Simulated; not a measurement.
Crystal: CdAu.

```
Au Cd
1.0
     4.76450    0.00000    0.00000
     0.00000    3.15400    0.00000
     0.00000    0.00000    4.86440
Au Cd
2 2
Direct
  0.75000 0.50000 0.18800
  0.25000 0.50000 0.81200
  0.75000 0.00000 0.68800
  0.25000 0.00000 0.31200
```

* Program: an electronic-structure code
* Task: single point
* Functional: PBE
* Potentials or basis: built-in PAW
* Cutoff: 420 eV (not typed: the program's choice for these potentials)
* k mesh: 6 × 8 × 6
* Occupations: fermi-dirac, width 0.05 eV
* Spin: no spin polarisation

On this cell: pressure 6.7 GPa; largest force 0.211 eV/Å; band gap on the k mesh none (metal or under the smearing width).

The same run follows on a disturbed copy (atoms moved at random, drawn with an rms of 0.05 Å):

```
Au Cd
1.0
     4.76450    0.00000    0.00000
     0.00000    3.15400    0.00000
     0.00000    0.00000    4.86440
Au Cd
2 2
Cartesian
  3.5699 1.5790 0.9133
  1.1851 1.5650 3.8964
  3.5830 -0.0112 3.3349
  1.1709 -0.0071 1.5307
```

Task: What does the disturbed cell give?

Result: The energy (extrapolated to zero smearing) moves by +5.6 meV/atom; pressure 6.8 GPa; largest force 0.608 eV/Å; band gap on the k mesh none (metal or under the smearing width).

Forces on the atoms (eV/Å):
```
Au  -0.092 -0.035 -0.157
Au   0.094  0.011  0.427
Cd  -0.133  0.020  0.323
Cd   0.132  0.004 -0.594
```

Stress tensor (GPa, compression positive):
```
 6.79  0.01 -0.05
 0.01  6.20  0.01
-0.05  0.01  7.38
```

Timing: of two timed runs behind this (PBE single point; inputs of 4 atoms), the shorter needed 7 s of wall time and the longer 14 s, on 2 threads of Intel Xeon at 2.6 GHz (Ice Lake). Launch command: `dft run input.yaml --threads 2 --pin off --max-ram 5120MiB --backend cpu --events-out ev --progress --plain --runs-dir out`. The hosts were shared, so the times are rough. The program was a development build.
